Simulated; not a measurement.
Input and command of a calculation (plane waves; scalar-relativistic PAW potentials unless the input names others):

```yaml
crystal:
  lattice:
    - [3.4539932787, -3.8386413779, 0.0]
    - [3.4539932787, 3.8386413779, 0.0]
    - [0.0, 0.0, 7.6067108335]
  atoms:
    - { symbol: Br, position: [0.8298314889, 0.1701685111, 0.7561729469] }
    - { symbol: Br, position: [0.1701685111, 0.8298314889, 0.2561729469] }
    - { symbol: F, position: [0.0808965209, 0.4436793203, 0.7441398825] }
    - { symbol: F, position: [0.9191034791, 0.5563206797, 0.2441398825] }
    - { symbol: F, position: [0.3200181937, 0.6799818063, 0.0838895445] }
    - { symbol: F, position: [0.6799818063, 0.3200181937, 0.5838895445] }
    - { symbol: F, position: [0.3551105295, 0.6448894705, 0.4016964822] }
    - { symbol: F, position: [0.6448894705, 0.3551105295, 0.9016964822] }
    - { symbol: F, position: [0.0019990428, 0.9980009572, 0.0799632513] }
    - { symbol: F, position: [0.9980009572, 0.0019990428, 0.5799632513] }
    - { symbol: F, position: [0.4436793203, 0.0808965209, 0.2441398825] }
    - { symbol: F, position: [0.5563206797, 0.9191034791, 0.7441398825] }
basis:
  ecutwfc: 420
kpoints:
  mp_grid: { grid: [4, 3, 5] }
hamiltonian:
  xc: pbe
  dispersion: d3bj
scf:
  occupations: { method: gaussian, width: 0.02 }
  max_iter: 50
output:
  forces: true
  eigenvalues: true
  stress: true
```

```bash
dft run input.yaml --threads 2 --pin off --max-ram 5120MiB --backend cpu --events-out ev --progress --plain --runs-dir out
```

Abridged log:
```
Warning: crystal.symmetry: narrowed to the stabiliser of the k-point mesh — unitary ops 4 → 2; excluded 2 operations that carry a point of the 4×3×5 mesh (shift [0, 0, 0]) off the mesh (the run samples exactly the mesh kpoints.mp_grid names, as under crystal.symmetry.detect: false, and its converged state has the mesh's symmetry, not the crystal's; ε∞, the Born charges and the force constants of a linear response (`dielectric:` by the response, `phonons.method: dfpt`) are averaged over those of the crystal's operations that the state keeps within a tolerance, where `mesh_tensors`, `unaveraged_ ...
Pseudopotentials: kind: paw
Pseudopotential: Br, paw, valence charge 7, recommended cutoff 420 eV (normal)
Pseudopotential: F, paw, valence charge 7, recommended cutoff 420 eV (normal)
Functional definition: PBE
Crystal: 12 atoms, lattice volume = 201.709 Å³
Basis set: ecut = 420 eV, 3951 PW (Γ), exchange–correlation on 72×72×108 points (8 copies of the dense FFT grid, shifted against one another)
Bands: 54, of which v1, the nominal top of the filled ones, is band 42 counted from 1 (41 counted from 0)
Symmetry: 2 space group operations
k-points: 21 of 60 (time reversal used)
Initial density: superposition of atomic densities (neutral atoms: chi_scale 0, normalization atom), corrected by the library's trained network
Initial wavefunctions: pseudopotential atomic-orbital guess
Functional: x = pbe(κ = 0.804, μ = 0.21951497), c = pbe(β = 0.06672455)
SCF iter   1: F=—  HF=-13634.538923 eV  |F-HF|=—  |Δ(HF+E_count)|=         —  Δρ=1.08e-2  dr2=1.69e-1  ethr=1.77e-3  ⟨swp⟩=7.4  Hψ=5676  notcnv=0  defer=14
SCF iter   2: F=—  HF=-13634.504007 eV  |F-HF|=—  |Δ(HF+E_count)|=   3.49e-2  Δρ=6.81e-3  dr2=3.59e-2  ethr=2.01e-4  ⟨swp⟩=3.0  Hψ=2077  notcnv=0  defer=126
SCF iter   3: F=—  HF=-13634.497164 eV  |F-HF|=—  |Δ(HF+E_count)|=   6.84e-3  Δρ=2.63e-3  dr2=7.59e-3  ethr=4.28e-5  ⟨swp⟩=2.0  Hψ=1740  notcnv=0
automatic band count: iteration 3 solves 48 bands in place of 54: the levels show a gap, and the empty bands left out lie too high to hold charge; the band table lists the bands solved (type scf.n_extra_bands for more)
SCF iter   4: F=—  HF=-13634.495569 eV  |F-HF|=—  |Δ(HF+E_count)|=   1.60e-3  Δρ=8.86e-4  dr2=9.92e-4  ethr=9.04e-6  ⟨swp⟩=2.0  Hψ=1762  notcnv=0
SCF iter   5: F=—  HF=-13634.495383 eV  |F-HF|=—  |Δ(HF+E_count)|=   1.86e-4  Δρ=2.27e-4  dr2=9.30e-5  ethr=1.18e-6  ⟨swp⟩=2.0  Hψ=1644  notcnv=0
SCF iter   6: F=—  HF=-13634.495614 eV  |F-HF|=—  |Δ(HF+E_count)|=   2.31e-4  Δρ=8.69e-5  dr2=1.63e-5  ethr=1.11e-7  ⟨swp⟩=2.1  Hψ=1745  notcnv=0
SCF iter   7: F=—  HF=-13634.495616 eV  |F-HF|=—  |Δ(HF+E_count)|=   1.76e-6  Δρ=4.49e-5  dr2=2.96e-6  ethr=1.94e-8  ⟨swp⟩=2.0  Hψ=1569  notcnv=0
SCF iter   8: F=—  HF=-13634.495615 eV  |F-HF|=—  |Δ(HF+E_count)|=   1.16e-7  Δρ=1.33e-5  dr2=2.77e-7  ethr=3.53e-9  ⟨swp⟩=2.0  Hψ=1577  notcnv=0
SCF iter   9: F=-13634.495616 eV  HF=-13634.495616 eV  |F-HF|=9.99e-9  |Δ(HF+E_count)|=   1.90e-7  Δρ=4.72e-6  dr2=3.34e-8  ethr=1.19e-10  ⟨swp⟩=6.0  Hψ=4626  notcnv=0
SCF 1 converged in 9 iterations: F = -13634.495616 eV  dr2 = 3.34e-8
SCF converged after 9 iterations
Free energy (F): -13634.495616 eV
Harris-Foulkes:  -13634.495616 eV  (|F-HF|=9.99e-9)
Internal energy: -13634.495616 eV  (E = F + TS)
E sigma→0 (E₀):  -13634.495616 eV
Fermi energy:    0.137536 eV
  E_disp       = -0.662775  (pairwise vdW)
--- Forces (eV/Å), atoms counted from 1 ---
  atom   1  Br    -0.00003224    -0.00082037    -0.00038574
  atom   2  Br     0.00003224     0.00082037    -0.00038574
  atom   3  F      0.00063584    -0.00006378    -0.00005753
  atom   4  F     -0.00063584     0.00006378    -0.00005753
  atom   5  F     -0.00005209    -0.00034933    -0.00027246
  atom   6  F      0.00005209     0.00034933    -0.00027246
  atom   7  F      0.00001564     0.00001193    -0.00007203
  atom   8  F     -0.00001564    -0.00001193    -0.00007203
  atom   9  F     -0.00000645    -0.00077561     0.00084261
  atom  10  F      0.00000645     0.00077561     0.00084261
  atom  11  F      0.00063535     0.00009668    -0.00003856
  atom  12  F     -0.00063535    -0.00009668    -0.00003856
--- Stress (GPa, compression-positive) ---
        0.029450      -0.000009       0.000000
       -0.000010       0.001444       0.000000
        0.000000       0.000000      -0.019044
  P = ⅓ Tr σ = 0.0040 GPa (0.040 kbar)
```

One setting here is unusual or wrong in general: a mesh that breaks the symmetry (kpoints.mp_grid.grid: [4, 4, 4] → [4, 3, 5]). For this cell it did little harm to the result: the run converged in 9 SCF iterations with an energy at zero smearing 0.05 meV/atom above the reference's, pressure 0.00 GPa, largest force 0.001 eV/Å, gap on the mesh 3.50 eV. The program drops the symmetry operations that the mesh breaks, which leaves more k-points to solve, 21 here. A reference run on usual settings, whose relaxation ended at this geometry, converged, and the end of its own relaxation has pressure 0.00 GPa, largest force 0.001 eV/Å, gap on the mesh 3.45 eV.

It took 4.6 s on 2 threads of INTEL(R) XEON(R) PLATINUM 8581C CPU @ 2.30GHz (Emerald Rapids), on a shared host, peak memory 0.55 GiB.